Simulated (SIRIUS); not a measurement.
**ZrS in SIRIUS: convergence with gk cutoff**

The system is ZrS.

```xyz
2
Lattice="0.0000 2.6250 2.6250 2.6250 0.0000 2.6250 2.6250 2.6250 0.0000" Properties=species:S:1:pos:R:3 pbc="T T T"
Zr    0.0001   -0.0236    0.0543
S     2.5906    2.6158    2.6113
```

The cell isn't the ideal one: atoms moved at random.

- Program: SIRIUS 7.12.0
- Task: convergence study
- Functional: LDA
- Potentials or basis: all-electron FP-LAPW
- Cutoff: 51 eV
- Basis: apw+lo standard
- k mesh: 9 × 9 × 9
- Occupations: fermi-dirac, width 0.05 eV
- Spin: no spin polarisation

These are the settings of the first run; the series varies gk cutoff, with any setting tied to it.

Hardware: 1 thread of Arm Neoverse V1, on a shared host.

Question: The values tried are 1.94 1/bohr, 2.29 1/bohr, 2.64 1/bohr, 2.99 1/bohr, 3.34 1/bohr, 3.7 1/bohr, 4.05 1/bohr, loosest first. From which on does the largest force stay within 0.005 eV/Å of the tightest run that finished?

Answer: From 2.99 1/bohr on.

| gk cutoff | energy less the tightest run, at zero smearing (meV/atom) | largest force (eV/Å) | SCF cycles | CPU time (s) | peak memory (GiB) |
| --- | --- | --- | --- | --- | --- |
| 1.94 1/bohr | 2112.92 | 0.389 | 8 | 69 | 0.66 |
| 2.29 1/bohr | 666.89 | 0.341 | 8 | 85 | 0.73 |
| 2.64 1/bohr | 189.15 | 0.352 | 7 | 99 | 0.83 |
| 2.99 1/bohr | 46.08 | 0.339 | 7 | 130 | 0.96 |
| 3.34 1/bohr | 10.32 | 0.333 | 7 | 190 | 1.1 |
| 3.7 1/bohr | 2.01 | 0.334 | 6 | 260 | 1.5 |
| 4.05 1/bohr | 0.00 | 0.334 | 6 | 420 | 2 |

Not settled before the last step: the energy (to 1 meV/atom). The tightest run that finished is the yardstick and may itself not be fully converged.
